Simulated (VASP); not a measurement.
## MoPt: equation of state with PBEsol

Crystal: MoPt.

```
CELL_PARAMETERS angstrom
2.77036 0.00000 0.00000
-1.38518 2.39920 0.00000
0.00000 0.00000 4.50098
ATOMIC_POSITIONS crystal
Pt 0.33333 0.66667 0.50000
Mo 0.66667 0.33333 0.00000
```

The cell comes from a database or a generator and needn't be the stable form of this composition.

```
Program                : VASP 6.6.1
Task                   : equation of state
Functional             : PBEsol
Potentials or basis    : VASP PAW PBE potentials, release 64 (Pt, Mo_sv)
Cutoff                 : 520 eV
k mesh                 : 10 × 10 × 6
Occupations            : fermi-dirac, width 0.05 eV
Spin                   : no spin polarisation
Ladder                 : gaps
Further INCAR settings : ALGO = Normal; EDIFF = 1e-06
```

```yaml
Equilibrium_volume: 14.97 Å³/atom
Bulk_modulus_at_fixed_shape_and_positions: 297 GPa
Pressure_derivative_of_the_bulk_modulus: "4.8 (rough: it moves with the points fitted)"
```

Energy against volume, from the lowest point:
```
volume (Å³/atom)  energy (meV/atom)
          14.360              25.18
          14.659               6.32
          14.958               0.00
          15.257               4.83
          15.557              19.58
```

All runs of the series together: 98 s on 1 thread of Intel(R) Xeon(R) Platinum 8488C (Sapphire Rapids), on a shared host.

Caveat: the cell was scaled at fixed shape and fractional positions, which overstates the stiffness of a crystal with free parameters, most of all of layers and chains; the PAW data sets were made with another functional, which shifts forces and pressure a little. The run has no spin-orbit coupling, so splittings on Pt are missing.
